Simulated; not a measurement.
**Calculated with an electronic-structure code: La$_{2}$NiO$_{4}$, settings compared**

Launch command:

```bash
dft run input.yaml --threads 1 --pin off --max-ram 2560MiB --backend cpu --events-out ev --progress --plain --runs-dir out
```

Input:

```yaml
crystal:
  lattice:
    - [-1.92160325, 1.92160325, 6.3089911]
    - [1.92160325, -1.92160325, 6.3089911]
    - [1.92160325, 1.92160325, -6.3089911]
  atoms:
    - { symbol: La, position: [0.3618, 0.3618, 0.0] }
    - { symbol: La, position: [0.6382, 0.6382, 0.0] }
    - { symbol: Ni, position: [0.0, 0.0, 0.0], spin: 1.6 }
    - { symbol: O, position: [0.5, 0.0, 0.5] }
    - { symbol: O, position: [0.0, 0.5, 0.5] }
    - { symbol: O, position: [0.175, 0.175, 0.0] }
    - { symbol: O, position: [0.825, 0.825, 0.0] }
kpoints:
  mp_grid: { grid: [7, 7, 7], shift: [0, 0, 0] }
magnetization:
  spin_polarized: true
scf:
  occupations: { method: fermi_dirac }
hamiltonian:
  pseudopotentials: { kind: paw }
  xc: r2scan
basis:
  ecutwfc: 500
output:
  forces: true
  stress: true
  eigenvalues: true
relax:
  max_steps: 40
  cell: {}
```

Origin of the cell: a database entry, scaled a little.

The smearing width isn't typed, so it takes its default of 0.1 eV.

Output of this run (shortened):

```
basis.fft_grid_basis auto: the FFT boxes are laid along the combinations [[1, 0, 1], [0, 1, 1], [0, 0, 1]] of the cell's own vectors, 3.843, 3.843 and 6.869 Å long. The dense box has 30×30×54 points. […]
Pseudopotentials: kind: paw
Pseudopotential: La, paw, valence charge 11, recommended cutoff 500 eV (meta_gga), La.paw
Pseudopotential: Ni, paw, valence charge 18, recommended cutoff 500 eV (meta_gga), Ni.paw
Pseudopotential: O, paw, valence charge 6, recommended cutoff 500 eV (meta_gga), O.paw
Functional definition: r2SCAN
  exchange = r2scan_x(k0 = k0, k1 = k1, a1 = a1)
  correlation = r2scan_c
Crystal: 7 atoms, lattice volume = 93.185 Å³
Basis set: ecut = 500 eV, 2323 PW (Γ), FFT grids on a1+a3, a2+a3, a3, exchange–correlation on 120×120×216 points (64 copies of the dense FFT grid, shifted against one another)
Bands: 40, of which v1, the nominal top of the filled ones, is band 32 counted from 1 (31 counted from 0)
[… 14 lines left out …]
Initial density: superposition of atomic densities (chi_scale 0.1, normalization cell, long waves kept (reshape's long-wave potential 0.07 eV rms))
Starting moments: Σ|m| = 1.6 μB on 1 of 7 sites
Functional: x = r2scan, c = r2scan; τ floored in thin density (d = 2e-4 eV/Å³)
SCF iter   1: F=—  HF=-20656.270952 eV  Δρ=5.02e-2  dr2=3.36e0  dr2_τ=2.92e-2  dr2_m=2.37e-1  M=1.597 μB ∫|m|=1.635 μB
SCF iter   2: F=—  HF=-20657.667285 eV  Δρ=2.51e-2  dr2=9.39e-1  dr2_τ=1.82e-2  dr2_m=5.96e-2  M=1.758 μB ∫|m|=1.816 μB  κ⁻¹=1.0e0(r=1)
SCF iter   3: F=—  HF=-20658.373603 eV  Δρ=1.51e-2  dr2=4.29e-1  dr2_τ=6.42e-3  dr2_m=2.63e-3  M=1.870 μB ∫|m|=1.938 μB  κ⁻¹=8.4e-2(r=2)
SCF iter   4: F=—  HF=-20658.936739 eV  Δρ=7.45e-3  dr2=1.42e-1  dr2_τ=2.04e-3  dr2_m=3.53e-3  M=1.906 μB ∫|m|=1.982 μB  defer=2  κ⁻¹=2.2e-2(r=3)
SCF iter   5: F=—  HF=-20659.085886 eV  Δρ=3.23e-3  dr2=2.55e-2  dr2_τ=2.09e-4  dr2_m=2.57e-3  M=1.938 μB ∫|m|=2.016 μB  defer=1
[… 8 lines left out …]
SCF iter  14: F=—  HF=-20659.100872 eV  Δρ=2.84e-5  dr2=1.32e-6  dr2_τ=1.68e-8  dr2_m=3.84e-8  M=1.930 μB ∫|m|=2.009 μB  κ⁻¹=3.0e-5(r=8)
SCF iter  15: F=—  HF=-20659.100874 eV  Δρ=1.17e-5  dr2=3.57e-7  dr2_τ=2.68e-9  dr2_m=1.71e-9  M=1.930 μB ∫|m|=2.009 μB  κ⁻¹=8.3e-6(r=8)
SCF iter  16: F=—  HF=-20659.100874 eV  Δρ=9.47e-6  dr2=1.14e-7  dr2_τ=1.03e-9  dr2_m=6.23e-10  M=1.930 μB ∫|m|=2.009 μB  κ⁻¹=6.1e-5(r=8)
SCF iter  17: F=—  HF=-20659.100874 eV  Δρ=4.09e-6  dr2=3.32e-8  dr2_τ=1.55e-10  dr2_m=4.36e-10  M=1.930 μB ∫|m|=2.009 μB  κ⁻¹=4.3e-5(r=8)
SCF iter  18: F=-20659.100874 eV  HF=-20659.100874 eV  Δρ=1.78e-6  dr2=6.38e-9  dr2_τ=8.94e-11  dr2_m=2.95e-11  M=1.930 μB ∫|m|=2.009 μB
relax step   1: F+E_penalty+E_count = -20659.100874 eV  Δ(F+E_penalty+E_count) = +0.000e0 eV  max|allowed force component| = 4.687e-1 eV/Å  Δτ_max = 0.0000 Å  P = +1.210 GPa  Ω = 93.185 Å³  ( […]
relax step   2: F+E_penalty+E_count = -20658.883774 eV  Δ(F+E_penalty+E_count) = +2.171e-1 eV  max|allowed force component| = 2.537e0 eV/Å  Δτ_max = 0.1121 Å  P = +3.861 GPa  Ω = 92.896 Å³  e […]
relax step   3: F+E_penalty+E_count = -20659.123028 eV  Δ(F+E_penalty+E_count) = -2.215e-2 eV  max|allowed force component| = 1.043e-1 eV/Å  Δτ_max = 0.0228 Å  P = +1.068 GPa  Ω = 93.514 Å³ […]
relax step   4: F+E_penalty+E_count = -20659.126712 eV  Δ(F+E_penalty+E_count) = -3.684e-3 eV  max|allowed force component| = 1.409e-1 eV/Å  Δτ_max = 0.0045 Å  P = +0.484 GPa  Ω = 93.921 Å³ […]
relax step   5: F+E_penalty+E_count = -20659.128777 eV  Δ(F+E_penalty+E_count) = -2.065e-3 eV  max|allowed force component| = 1.175e-1 eV/Å  Δτ_max = 0.0022 Å  P = -0.205 GPa  Ω = 94.360 Å³ […]
relax step   6: F+E_penalty+E_count = -20659.130114 eV  Δ(F+E_penalty+E_count) = -1.337e-3 eV  max|allowed force component| = 6.251e-2 eV/Å  Δτ_max = 0.0042 Å  P = +0.045 GPa  Ω = 94.247 Å³ […]
relax step   7: F+E_penalty+E_count = -20659.130397 eV  Δ(F+E_penalty+E_count) = -2.830e-4 eV  max|allowed force component| = 5.470e-4 eV/Å  Δτ_max = 0.0022 Å  P = -0.003 GPa  Ω = 94.290 Å³ […]
relax step   8: F+E_penalty+E_count = -20659.131088 eV  Δ(F+E_penalty+E_count) = -6.911e-4 eV  max|allowed force component| = 6.664e-4 eV/Å  Δτ_max = 0.0000 Å  P = -0.006 GPa  Ω = 94.290 Å³  stress off target by 1.51e-2 GPa […]
SCF 8 converged in 13 iterations: F = -20659.131088 eV  dr2 = 6.10e-12
basis re-selected at this cell: Δ(F+E_penalty+E_count) = -6.911e-4 eV, ΔP = -0.002 GPa vs the last step (what re-selecting the basis moved, of the pressure what is left beyond the Pulay corre […]
SCF converged after 13 iterations
Stability not checked: this state was not tested for a lower state beside it, because the mixer in use, unlike msr1, does not test its closes by its own steps (another_mixer; see scf.mixing.algorithm and scf.lower_state_search)
Magnetization: 1.9703 μB (32.9852 up, 31.0148 down)
Absolute magnetization: 2.0537 μB (∫|ρ↑−ρ↓|, with the PAW one-centre terms)
Spin contamination: 0.0119 ħ² per cell (⟨S²⟩ above its minimum at these occupations)
Per-site moments (μB) at R_I (Å): [(0.001053, 0.962475), (0.001053, 0.962475), (1.595149, 0.800708), (0.093195, 0.800708), (0.093195, 0.800708), (0.066804, 0.914214), (0.066804, 0.914214)]
Free energy (F): -20659.131088 eV
Harris-Foulkes:  -20659.131088 eV  (|F-HF|=7.28e-12)
Internal energy: -20659.120019 eV  (E = F + TS)
E sigma→0 (E₀):  -20659.125553 eV
Entropy (-TS):   -0.011069 eV (-1.581 meV/atom)
Fermi energy:    14.280552 eV
--- Per-component energies (eV) ---
  E_band       = -365.876338
  E_kinetic    = 1366.857214
  E_local      = -7252.980083  (includes V_loc(G=0)·N_el)
  E_nonlocal   = 1025.544840
  E_hartree    = 3070.409926
  E_xc         = -639.215993
  E_vxc        = -862.548643  (∫ρ·V_xc dr)
  E_paw        = -13161.513019  (= ΣΔE_a)
  E_vpaw       = -834.943770  (= ΣTr[D̂ρ^β])
  E_aug_tail   = 0.004512  (compensation charges beyond the density's cutoff)
  E_vtau       = 51.369661  (kinetic-family band-sum trace: ∫τ·v_τ [+ j·A + Jᵃ·Aᵃ] dr)
  E_ewald      = -5067.936608
  E_core_change = -0.290807  (= ΣΔE_core)
  E_smearing   = -0.011069  (= −TS)
  Σ components = -20659.131088   (vs F -20659.131088, Δ=0.00e0)
--- Forces (eV/Å), atoms counted from 1 ---
  atom   1  La    -0.000000     0.000000     0.000666
  atom   2  La     0.000000     0.000000    -0.000666
  atom   3  Ni     0.000000     0.000000     0.000000
  atom   4  O      0.000000     0.000000     0.000000
  atom   5  O      0.000000     0.000000     0.000000
  atom   6  O      0.000000     0.000000    -0.000422
  atom   7  O      0.000000     0.000000     0.000422
  max |Σ_I F_I| component: 3.25e-19 eV/Å
--- Stress (GPa, compression-positive) ---
       -0.000891       0.000000       0.000000
        0.000000      -0.000891       0.000000
        0.000000      -0.000000      -0.015059
  P = ⅓ Tr σ = -0.0056 GPa (-0.056 kbar)
--- Relaxed structure (7 steps of the walk, 6 accepted, 1 SCFs on fresh bases) ---
  F+E_penalty+E_count = -20659.131088 eV   max|allowed force component| = 6.664e-4 eV/Å   (the final SCF, on the basis selected at the relaxed cell)
  cell:  # Å, volume = 94.2897 Å³
    - [-1.941109, 1.941109, 6.256105]
    - [1.941109, -1.941109, 6.256105]
    - [1.941109, 1.941109, -6.256105]
  atoms:
    - { symbol: La, position: [0.363609, 0.363609, 0.0] }
    - { symbol: La, position: [0.636391, 0.636391, 0.0] }
    - { symbol: Ni, position: [0.0, 0.0, 0.0] }
    - { symbol: O, position: [0.5, 0.0, 0.5] }
    - { symbol: O, position: [0.0, 0.5, 0.5] }
    - { symbol: O, position: [0.177129, 0.177129, 0.0] }
    - { symbol: O, position: [0.822871, 0.822871, 0.0] }
```

The same input was run again with these changes:

1. `hamiltonian.hubbard` default → { sites: [{ species: La, l: f, u_eff: 1.0 }], double_counting: fll }; `kpoints.mp_grid.shift` [0, 0, 0] → [0.5, 0.5, 0.5]
2. `relax.f_tol` default → 0.001; `relax.max_displacement` default → 0.1
3. `hamiltonian.xc` r2scan → pbe
4. `relax.max_steps` 40 → 2; `scf.max_iter` default → 75

```tsv
run	end	SCF iterations	volume (Å³/atom)	max force component (eV/Å)	moment (μB)	ΔE(σ→0) (meV/atom)
base	converged	96	13.47	0.001	1.97	0
1	converged	107	13.50	0.002	1.97	–
2	converged	106	13.47	0.000	1.97	0.00
3	converged	111	13.52	0.000	1.04	–
4	relaxation steps ran out	36	–	–	–	–
```

Energies are compared only where functional, datasets, charge and starting cell are the same.

Caveats of the base run: no spin-orbit coupling, though heavy elements are present; one start, so the magnetic state may not be the lowest; the k mesh is coarse if the cell is a metal; the relaxation held the start's symmetry, so the end may be a saddle point.

Run 1: the end state was compared with a single point and may differ.

The base run ran for 7 min on 1 thread of Intel(R) Xeon(R) Platinum 8375C CPU @ 2.90GHz (Ice Lake) (shared host), peak memory 0.87 GiB, from the program's own first density.
